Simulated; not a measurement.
PtS2:

```
Pt S
1.0
     3.54320    0.00000    0.00000
    -1.77160    3.06850    0.00000
     0.00000    0.00000    5.03880
Pt S
1 2
Direct
  0.00000 0.00000 0.00000
  0.66667 0.33333 0.77300
  0.33333 0.66667 0.22700
```

Program: an electronic-structure code. Alike in all runs: task band structure; potentials or basis all-electron LAPW, scalar-relativistic; no spin polarisation; cell as given; k mesh 9 × 9 × 5; smearing fermi-dirac 0.05 eV; basis error allowed 0.002 eV/atom.

Q: Order these runs on this cell by their pressure, lowest first.
A. level PBEsol; cutoff (eV) 274
B. level LDA; cutoff (eV) 275
C. level r2SCAN; cutoff (eV) 274

A: B (3.6 GPa), A (6.4 GPa), C (9.3 GPa).

Runs at the PBE level aren't shown here.

Cost: 3 timed runs behind this (inputs of 3 atoms) took 27 to 31 s of wall time each, on 2 threads of AMD EPYC 7R43 (Zen 3). The hosts were shared, so the times are rough. The program was a development build.
